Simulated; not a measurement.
# KSnSb: the cell at several levels of theory

An exercise on one series of results from a longer session: the logs are not shown, and one member is left open.

Code: an electronic-structure code. PAW datasets, plane waves, zero pressure. The values are computed, spin-unpolarised, and not measurements.

**Starting point**

The symmetry is P6_3mc (No. 186, hexagonal); conventional cell a = 4.350 Å, c = 13.141 Å, 35.89 Å³ an atom. K has 4 Sb at 3.55–4.07 Å and 3 Sn at 3.65 Å; Sn has 3 Sb at 2.88 Å and 3 K at 3.65 Å; Sb has 3 Sn at 2.88 Å and 4 K at 3.55–4.07 Å.

As a file:

```cif
data_structure
_symmetry_space_group_name_H-M 'P 1'
_symmetry_Int_Tables_number 1
_cell_length_a 4.3500
_cell_length_b 4.3500
_cell_length_c 13.1410
_cell_angle_alpha 90.000
_cell_angle_beta 90.000
_cell_angle_gamma 120.000
_cell_volume 215.35
loop_
_atom_site_label
_atom_site_type_symbol
_atom_site_fract_x
_atom_site_fract_y
_atom_site_fract_z
_atom_site_occupancy
K1 K 0.33333 0.66667 0.70180 1
K2 K 0.66667 0.33333 0.20180 1
Sn1 Sn 0.00000 0.00000 0.00000 1
Sn2 Sn 0.00000 0.00000 0.50000 1
Sb1 Sb 0.33333 0.66667 0.39230 1
Sb2 Sb 0.66667 0.33333 0.89230 1
```

Set-up of the first run:

Contents of input.yaml:

```yaml
crystal:
  lattice:
    - [4.35, 0.0, 0.0]
    - [-2.175, 3.7672105065, 0.0]
    - [0.0, 0.0, 13.141]
  atoms:
    - { symbol: K, position: [0.3333333333, 0.6666666667, 0.7018] }
    - { symbol: K, position: [0.6666666667, 0.3333333333, 0.2018] }
    - { symbol: Sn, position: [0.0, 0.0, 0.0] }
    - { symbol: Sn, position: [0.0, 0.0, 0.5] }
    - { symbol: Sb, position: [0.3333333333, 0.6666666667, 0.3923] }
    - { symbol: Sb, position: [0.6666666667, 0.3333333333, 0.8923] }
kpoints:
  mp_grid: { grid: [6, 6, 2] }
hamiltonian:
  xc: pbe
scf:
  occupations: { method: fermi_dirac, width: 0.02 }
relax:
  f_tol: 0.005
  cell: {}
output:
  write_density: true
  write_potential: true
  elf: true
  volumetric_format: npy
```

Command:

```bash
dft run input.yaml --threads 2 --pin off --max-ram 20275MiB --backend cpu --events-out ev --progress --plain --runs-dir out
```

Steps of the session up to this table: Relaxation with PBE; Relaxation with r2SCAN; PBEsol: cell and atoms; LDA: cell and atoms.

One of the session's tables, all rows but one given; the rest of the session is left out.

It belongs to the step «The cells side by side». 

| level | a (Å) | c (Å) | volume (Å³/atom) |
| --- | --- | --- | --- |
| PBE | 4.470 | 13.163 | 37.955 |
| r2SCAN | 4.416 | 13.095 | 36.853 |
| PBEsol | ? | ? | ? |
| LDA | 4.334 | 12.571 | 34.077 |

Estimate the missing values for PBEsol.

**Answer.** a (Å): 4.377; c (Å): 12.944; volume (Å³/atom): 35.793. In the column «a (Å)» it lies between LDA (4.334) and r2SCAN (4.416).

In words: From the start to the first minimum the volume moved by +5.7 %. LDA gives the smallest cell and PBE the largest; they differ by 11.4 % in volume, a mean of 3.7 % in length.

Wall time of the runs with 6 atoms in the input: PBE relaxation, 20 s; PBEsol relaxation, 24 s; LDA relaxation, 24 s; r2SCAN relaxation, 36 s. They ran on 2 threads of AMD EPYC 7R13 (Zen 3). The times give a sense of scale, and aren't a controlled comparison. The hosts were shared, and the program was a development build.
